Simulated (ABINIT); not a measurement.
The system is Ti2O.

```
Ti O
1.0
     2.91940    0.00000    0.00000
    -1.45970    2.52827    0.00000
     0.00000    0.00000    4.71300
Ti O
2 1
Direct
  0.33333 0.66667 0.72126
  0.66667 0.33333 0.27874
  0.00000 0.00000 0.00000
```

| Item | Value |
| --- | --- |
| Program | ABINIT 10.8.3 (patched build) |
| Task | single point |
| Functional | PBE |
| Potentials or basis | JTH PAW PBE v2.0 |
| Cutoff | 626 eV |
| k mesh | 10 × 10 × 6 |
| Occupations | fermi-dirac, width 0.05 eV |
| Spin | no spin polarisation |

On this cell: pressure 12.2 GPa; largest force 1.119 eV/Å; band gap on the k mesh none (metal or under the smearing width).

The same run follows on a disturbed copy (atoms moved at random, drawn with an rms of 0.05 Å):

```
Ti O
1.0
     2.91940    0.00000    0.00000
    -1.45970    2.52827    0.00000
     0.00000    0.00000    4.71300
Ti O
2 1
Direct
  0.34209 0.66171 0.72915
  0.67207 0.34325 0.28370
  0.01266 0.01127 0.00122
```

Q: What does the disturbed cell give?

A: The energy (extrapolated to zero smearing) moves by -1.4 meV/atom; pressure 12.3 GPa; largest force 1.124 eV/Å; band gap on the k mesh none (metal or under the smearing width).

Forces on the atoms (eV/Å):
```
Ti  -0.079  0.214  0.782
Ti   0.109 -0.004 -1.118
O   -0.030 -0.210  0.336
```

Stress tensor (GPa, compression positive):
```
10.70 -0.31  0.10
-0.31 10.30 -0.32
 0.10 -0.32 15.85
```

Caveats: semilocal functionals often make such compounds metallic where correlation or magnetic order opens a gap, which also shifts bond lengths; forces of over 1 eV/Å show positions far from the minimum, so gaps and moduli don't describe the material at rest (some runs).

Time and hardware: of two timed runs behind this (PBE single point; inputs of 3 atoms), the shorter needed 64 s of wall time and the longer 4.5 min, on one thread of Arm Neoverse V1. Launch command: `abinit run.abi > log 2>&1`. The hosts were shared with other jobs.
